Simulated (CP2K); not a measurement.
Crystal: Fe.

```xyz
2
Lattice="4.9631 0.0000 0.0000 1.2959 2.1543 0.0000 1.2554 0.7105 2.0721" Properties=species:S:1:pos:R:3 pbc="T T T"
Fe    0.0000    0.0000    0.0000
Fe    2.4815    0.0000    0.0000
```

This isn't the form of Fe at room conditions, which is bcc.

Base run:

| Quantity | Value |
| --- | --- |
| Program | CP2K 2026.2 |
| Functional | PBE |
| Potentials or basis | POTENTIAL_UZH Fe GTH-PBE-q16; DZVP-MOLOPT-PBE-GTH basis |
| Density cutoff | 6803 eV |
| k mesh | 5 × 10 × 10 |
| Occupations | fermi-dirac, width 0.05 eV |
| Spin | collinear spin, antiferromagnetic start |
| Starting moments | [3.0, -3.0] μB |

Its results: band gap on the k mesh none (metal or under the smearing width); pressure 2.1 GPa; net moment 0.00 μB per cell.

Problem. The run is repeated on the same cell with these changes: spin from collinear spin, antiferromagnetic start to collinear spin, zero start; moments at the start from [3.0, -3.0] to [0.0, 0.0]. What comes out?

Solution. Band gap on the k mesh none (metal or under the smearing width); pressure -16.0 GPa; net moment 0.00 μB per cell.

Caveats: the basis of atomic orbitals isn't converged, which shifts pressures, moduli and gaps.

Of two timed runs behind this (PBE single point; inputs of 2 atoms), the shorter took 3 min of wall time and the longer 5.4 min, on one thread of Intel Xeon Platinum 8488C (Sapphire Rapids). Launch command: `OMP_NUM_THREADS=1 cp2k.psmp -i fe_scf.inp -o fe_scf.out`. The hosts were shared, so the times are rough.
